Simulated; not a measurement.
## YTe: course of a relaxation

These are results of an electronic-structure code, DFT PBE, scalar-relativistic, plane waves, PAW, not measurements. (420 eV cutoff, 10×10×8 k-mesh, Gaussian smearing of 0.10 eV, no spin polarisation)

What was changed: biaxial strain in the a-b plane, c and atoms relaxed: +3.0 %.

Input:

```yaml
crystal:
  lattice:
    - [3.1765190147, 3.1765190147, 0.0]
    - [-3.1765190147, 3.1765190147, 0.0]
    - [0.0, 0.0, 6.0569741213]
  atoms:
    - { symbol: "Y", position: [0.0, 0.0, 0.0] }
    - { symbol: "Y", position: [0.5, 0.5, 0.5] }
    - { symbol: Te, position: [0.5, 0.5, 0.0] }
    - { symbol: Te, position: [0.0, 0.0, 0.5] }
basis:
  ecutwfc: 420
kpoints:
  mp_grid: { grid: [10, 10, 8] }
hamiltonian:
  xc: pbe
scf:
  occupations: { method: gaussian, width: 0.1 }
output:
  forces: true
  stress: true
  eigenvalues: true
relax:
  adjacent_minimum: "off"
  f_tol: 0.008
  max_steps: 40
  cell: { stress_tol: 0.05, fix: [a, b, gamma] }
```

F is the free energy. Steps run on the plane waves of an earlier cell, but the last one, and at times one on the way, on a freshly chosen basis, so a repeated geometry can differ a little in energy. The held parts of the cell keep their stress, so P needn't end at zero.

Steps:

```csv
step,F − F(1) (eV),largest force component (eV/Å),V (Å³/atom),P (GPa)
1,0.0000,0.000,30.558,-1.93
2,-0.0056,0.000,31.128,-3.08
3,-0.0083,0.000,30.935,-2.72
4,-0.0083,0.000,30.918,-2.68
5,-0.0085,0.000,30.918,-2.68
```

Relaxed structure:

```cif
data_structure
_symmetry_space_group_name_H-M 'P 1'
_symmetry_Int_Tables_number 1
_cell_length_a 4.4923
_cell_length_b 4.4923
_cell_length_c 6.1284
_cell_angle_alpha 90.000
_cell_angle_beta 90.000
_cell_angle_gamma 90.000
_cell_volume 123.67
loop_
_atom_site_label
_atom_site_type_symbol
_atom_site_fract_x
_atom_site_fract_y
_atom_site_fract_z
_atom_site_occupancy
Y1 Y 0.00000 0.00000 0.00000 1
Y2 Y 0.50000 0.50000 0.50000 1
Te1 Te 0.50000 0.50000 0.00000 1
Te2 Te 0.00000 0.00000 0.50000 1
```

Symmetry: I4/mmm, No. 139, tetragonal system. Conventional cell: a = 4.492 Å, b = 4.492 Å, c = 6.128 Å, α = 90.00°, β = 90.00°, γ = 90.00°. Y (site symmetry 4/mmm) has 6 Te at 3.06 to 3.18 Å as nearest neighbours. Te (site symmetry 4/mmm) is surrounded by 6 Y at 3.06 to 3.18 Å.

The run converged. The run took roughly 4 core-minutes.